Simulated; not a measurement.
Method: DFT PBE, scalar-relativistic, plane waves, PAW. All cells share a 420 eV cutoff and Γ-centred k meshes spaced about 0.3 Å⁻¹ or finer (0.25 for metals, 2π included). No spin polarisation.

This relaxed SnO2 cell comes from a structure search over trial cells.

```cif
data_structure
_symmetry_space_group_name_H-M 'P4_2/mnm'
_symmetry_Int_Tables_number 136
_cell_length_a 4.8273
_cell_length_b 4.8273
_cell_length_c 3.2380
_cell_angle_alpha 90.000
_cell_angle_beta 90.000
_cell_angle_gamma 90.000
_cell_volume 75.46
loop_
_atom_site_label
_atom_site_type_symbol
_atom_site_symmetry_multiplicity
_atom_site_Wyckoff_symbol
_atom_site_fract_x
_atom_site_fract_y
_atom_site_fract_z
_atom_site_occupancy
Sn1 Sn 2 a 0.50000 0.50000 0.50000 1
O1 O 4 g 0.19347 0.19347 0.50000 1
```

Question: Is this structure dynamically stable?

Answer: As far as tested, yes. The phonons on a 2×2×2 q mesh of the computed 6-atom cell show no imaginary mode. After random moves of the atoms it relaxes back. The optical modes at Γ run from 110 to 706 cm⁻¹ without the long-range field that lifts LO modes in polar insulators. The cell is of the rutile type. Around Sn lie 6 O at 2.09 Å; around O lie 3 Sn at 2.09 Å. It has the structure into which a cell as deposited in COD relaxes.

Wall times, where recorded: PBE cell relaxation (3 runs, 6 atoms), 22 to 29 s each on one thread; PBE phonon run, 6.2 min on 3 threads. They ran on Arm Neoverse V1. The times give a sense of scale, and aren't a controlled comparison. The hosts were shared with other jobs. The program was a development build.
